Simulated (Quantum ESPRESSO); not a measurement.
KNbO3, 5 atoms in the cell. The structure is tetragonal, space group P4mm (No. 99). The conventional cell has a = 3.996 Å, b = 3.996 Å, c = 4.063 Å, α = 90.00°, β = 90.00°, γ = 90.00°. Nb (site symmetry 4mm) has 5 O at 1.85 to 2.00 Å as nearest neighbours. Around K (site symmetry 4mm) lie 12 O at 2.79 to 2.91 Å. O (site symmetry 2mm) has 2 Nb at 2.00 Å as nearest neighbours. Around O (site symmetry 4mm) lie 1 Nb at 1.85 Å. Measurements of this composition are mostly on another form, of space group No. 38.

```yaml
Program: Quantum ESPRESSO 7.5
Task: phonons
Functional: PBE
Potentials_or_basis: PseudoDojo 0.4.1 SR PBE standard
Cutoff: 1143 eV
Density_cutoff: 4572 eV
k_mesh: 4 × 4 × 4, shifted
Occupations: fermi-dirac, width 0.05 eV
Spin: no spin polarisation
Mixing_beta: 0.5
Most_SCF_iterations: 120
SCF_threshold: 1e-09 Ry
```

Potentials or basis: PseudoDojo 0.4.1 SR PBE standard.

Run with:

```bash
$ OMP_NUM_THREADS=1 pw.x -in pw.in > pw.out
$ OMP_NUM_THREADS=1 pw.x -in relax.in > relax.out
$ OMP_NUM_THREADS=1 pw.x -in scf2.in > scf2.out
$ OMP_NUM_THREADS=1 ph.x -in ph.in > ph.out
$ OMP_NUM_THREADS=1 dynmat.x -in dynmat.in > dynmat.out
$ OMP_NUM_THREADS=1 dynmat.x -in dynmat_lo.in > dynmat_lo.out
```

Hardware: 1 thread of Arm Neoverse V2 (shared host).

Q: How long does it take, and how much memory?

A: Wall time 13 min on 1 thread of Arm Neoverse V2, with other jobs on the host, peak memory 0.11 GiB. Counts: scf iterations 93, k pools 1, bands 28, ion steps 11, k points 6, g dense 45553.
